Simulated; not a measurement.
## Cancellation of cutoff errors in TiO

These are results of DFT r2SCAN, scalar-relativistic, plane waves, PAW, not measurements.

```
CELL_PARAMETERS angstrom
3.03100 0.00000 0.00000
-1.51550 2.62492 0.00000
0.00000 0.00000 3.23770
ATOMIC_POSITIONS crystal
Ti 0.66667 0.33333 0.00000
O 0.00000 0.00000 0.50000
```

```json
{
  "Γ-centred k-mesh": "12×12×12",
  "occupation rule": "Gaussian smearing, 0.01 eV",
  "spin treatment": "unpolarised"
}
```

A second cell has all atoms moved and the lattice slightly strained:

```yaml
crystal:
  lattice:
    - [3.05433, -0.05063, 0.01186]
    - [-1.57101, 2.64985, -0.01394]
    - [0.01267, -0.00987, 3.27787]
  atoms:
    - { symbol: Ti, position: [0.66200, 0.29926, 0.96752] }
    - { symbol: O, position: [0.94628, 0.96835, 0.45193] }
```

It ran on a 12×12×8 mesh, another than the first cell's, which shifts the difference by nearly the same amount at every cutoff. Both were run at several values of the cutoff; energies per atom at zero smearing, errors against the largest value (600 eV), which isn't proved converged itself.

```csv
cutoff,"error, first cell (meV)","error, second cell (meV)"
200 eV,5841.83,5811.72
250 eV,1373.65,1365.92
300 eV,248.35,251.18
350 eV,42.54,43.53
500 eV,1.89,1.93
```

Q: At the largest value the second cell lies 98.12 meV/atom above the first. What is the error of that difference at each value, and where does each quantity come within 1 meV/atom?

A: The error of the difference is the second cell's error less the first's:
```
cutoff difference (meV) its error (meV)
200 eV             68.01           -30.11
250 eV             90.38            -7.73
300 eV            100.95             2.83
350 eV             99.11             0.99
500 eV             98.16             0.04
```

No value below the largest brings the first cell's total energy within 1 meV/atom, while the difference is there from 350 eV on. Most of the error cancels, by a factor of about 88 in the median. A missing short wave mostly misdescribes the region near each nucleus, which both cells share; what doesn't cancel comes largely from the change of volume and bonding.

This form isn't the usual stable structure of the compound.

Cost: 12 timed runs behind this (r2SCAN single point; inputs of 2 atoms) needed 4.3 to 47 s of wall time each (median 13 s), on one thread of various Arm Neoverse and Intel Xeon processors. Launch command: `dft run input.yaml --threads 1 --pin off --max-ram 2560MiB --backend cpu --events-out ev --progress --plain --runs-dir out`. The hosts were shared, and the program was a development build.
